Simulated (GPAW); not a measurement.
RbAu: equation of state with LDA

Crystal: RbAu.

```xyz
2
Lattice="4.0980 0.0000 0.0000 0.0000 4.0980 0.0000 0.0000 0.0000 4.0980" Properties=species:S:1:pos:R:3 pbc="T T T"
Au    0.0000    0.0000    0.0000
Rb    2.0490    2.0490    2.0490
```

```yaml
Program: GPAW 26.7.0
Task: equation of state
Functional: LDA
Potentials_or_basis: the program's PAW data sets (release 1.2.1) made for this functional
Cutoff: 600 eV
Basis: pw
k_mesh: 7 × 7 × 7
Occupations: fermi-dirac, width 0.05 eV
Spin: no spin polarisation
```

```
Equilibrium volume : 29.90 Å³/atom (rough: see the caveat)
Bulk modulus       : 22 GPa (rough)
```

Energy against volume, from the lowest point:
| volume (Å³/atom) | energy (meV/atom) |
| --- | --- |
| 32.345 | 0.00 |
| 33.034 | 6.84 |
| 33.722 | 14.84 |
| 34.410 | 23.85 |
| 35.098 | 33.72 |
| 35.786 | 44.34 |
| 36.475 | 55.59 |

It took 95 s on 1 thread of Arm Neoverse V1, with other jobs on the host, peak memory 0.26 GiB.

Caveat: with these Cu and Au data sets, volumes or pressures lay over 1.5 % or 2 GPa off other programs in two to four cells of ten; the minimum lies near or beyond the end of the volumes run. Spin-orbit coupling is left out, which matters for the levels of Au.
